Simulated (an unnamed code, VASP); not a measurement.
## Two plane-wave programs on NaCl

```
Na Cl
1.0
     2.99810    0.00000    0.00000
     0.00000    2.99810    0.00000
     0.00000    0.00000    2.99810
Na Cl
1 1
Direct
  0.00000 0.00000 0.00000
  0.50000 0.50000 0.50000
```

Measurements of this composition are mostly on another form, of space group No. 225.

Alike in both runs: functional PBEsol; k mesh 8 × 8 × 8; occupations gaussian, width 0.02 eV; no spin polarisation.

The unnamed code relaxed the structure, and its values are those at the end. VASP's run is a single point on that final structure, the one shown.

```csv
,VASP,unnamed code
version,VASP 6.6.1,unnamed code
potentials or method,"VASP PAW PBE potentials, release 64 (Na_pv, Cl)","scalar-relativistic, plane waves, PAW"
plane-wave cutoff (eV),520,600
valence electrons in the cell,14,16
```

```tsv
	VASP	unnamed code	unnamed code less VASP
gap on the k mesh at the Fermi level (eV)	4.70	4.66	-0.042
least direct gap on the mesh (eV)	4.70	4.66	-0.042
```

The two sets of potentials don't hold the same shells in valence.

 PBEsol gaps usually lie below the measured ones, often by a third to a half. A k mesh can miss the band edges.

Cost of the runs:

- unnamed code: 3.6 s of wall time on 1 thread of an Arm Neoverse V1, started by `dft run input.yaml --threads 1 --pin off --max-ram 3072MiB --backend cpu --events-out ev --progress --plain --runs-dir out`.

Each time is that of a single run on a host shared with other jobs, which can slow it. The unnamed code's time covers its whole relaxation, of 3 steps. The unnamed code was a development build. These times show the scale of the cost.
